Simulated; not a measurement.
The system is FeO2.

```
Fe O
1.0
     1.49585    0.86363    4.92114
    -1.49585    0.86363    4.92114
     0.00000   -1.72726    4.92114
Fe O
1 2
Direct
  0.50000 0.50000 0.50000
  0.23208 0.23208 0.23208
  0.76792 0.76792 0.76792
```

The cell comes from a database or a generator and needn't be the stable form of this composition.

Base run:

```yaml
Program: an electronic-structure code
Functional: RPBE
Potentials_or_basis: built-in PAW
Cutoff: "420 eV (not typed: the program's choice for these potentials)"
k_mesh: 10 × 10 × 10
Occupations: fermi-dirac, width 0.05 eV
Spin: collinear spin, ferromagnetic start
Starting_moments: "[3.0, 0.0, 0.0] μB"
```

Its results: band gap on the k mesh none (metal or under the smearing width); pressure -15.4 GPa; net moment 2.00 μB per cell; site moments Fe +1.76; O +0.03 μB; largest force 1.054 eV/Å.

**Question.** The run is repeated on the same cell with these changes: functional from RPBE to PBE. What comes out?

**Answer.** Band gap on the k mesh none (metal or under the smearing width); pressure -19.3 GPa; net moment 2.00 μB per cell; site moments Fe +1.75; O +0.04 μB; largest force 1.290 eV/Å.

PBE binds more tightly than RPBE, so the same cell stands under less pressure.

Caveats: so large a pressure means that the cell lies far from this level's equilibrium, or that cutoff or potentials fall short; a cell with one magnetic atom can't hold antiferromagnetic order, which such compounds often take; semilocal functionals often make such compounds metallic where correlation or magnetic order opens a gap, which also shifts bond lengths; forces of over 1 eV/Å show positions far from the minimum, so gaps and moduli don't describe the material at rest; the PAW data sets come from PBE, with cores solved anew for the run's functional, which leaves a small shift of forces and pressure (some runs).

Wall times with 3 atoms in the input: PBE band structure, 25 s; RPBE band structure, 28 s. They ran on 2 threads of Intel Xeon at 2.5 GHz (Skylake/Cascade Lake). Launch command: `dft run input.yaml --threads 2 --pin off --max-ram 5632MiB --backend cpu --events-out ev --progress --plain --runs-dir out`. The times give a sense of scale, and aren't a controlled comparison. The hosts were shared with other jobs. The program was a development build.
